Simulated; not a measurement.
Runs of the program on Ir. The structure is cubic, space group Fm-3m (No. 225). Conventional cell: a = 3.831 Å, b = 3.831 Å, c = 3.831 Å, α = 90.00°, β = 90.00°, γ = 90.00°. Ir (site symmetry m-3m) has 12 Ir at 2.71 Å as nearest neighbours.

| task | level | cell | k mesh | cutoff (eV) | pressure (GPa) | relaxed volume (Å³/atom) |
| --- | --- | --- | --- | --- | --- | --- |
| relaxation of cell and atoms | BLYP | relaxed | 12 × 12 × 12 | - | 0.0 | (a) |
| relaxation of cell and atoms | BLYP+D4 | relaxed | 12 × 12 × 12 | - | 0.0 | 14.39 |
| elastic constants | LDA | as given | 9 × 9 × 9 | 306 | -6.7 | - |
| band structure | BLYP | as given | 12 × 12 × 12 | 284 | 28.7 | - |
| relaxation of cell and atoms | revPBE | relaxed | 12 × 12 × 12 | - | 0.0 | 14.60 |

Alike in all rows: potentials or basis all-electron LAPW, scalar-relativistic; no spin polarisation; smearing fermi-dirac 0.05 eV; basis error allowed 0.001 eV/atom.

Estimate the missing entries.

(a) 15.22.

Caveats: the k mesh is thin for a metal, which can move the energy by tens of meV per atom (some runs); a metal's response needs a denser mesh (some runs); the cell is more than 3 GPa from zero pressure, which shifts response properties (some runs); elastic constants of metals need much finer meshes, so these are rough (some runs); the pressure on the cell as given is tens of GPa (some runs).

Runs at the PBE level aren't shown here.

Wall-clock times: BLYP band structure, 9.8 s; BLYP+D4 cell relaxation, 24 s; revPBE cell relaxation, 26 s; BLYP cell relaxation, 29 s; LDA elastic-constant run, 42 s. They ran on one thread of Arm Neoverse V2. Launch command: `dft run input.yaml --threads 1 --pin off --max-ram 3072MiB --backend cpu --events-out ev --progress --plain --runs-dir out`. This isn't a like-for-like benchmark. The hosts were shared, and the program was a development build.
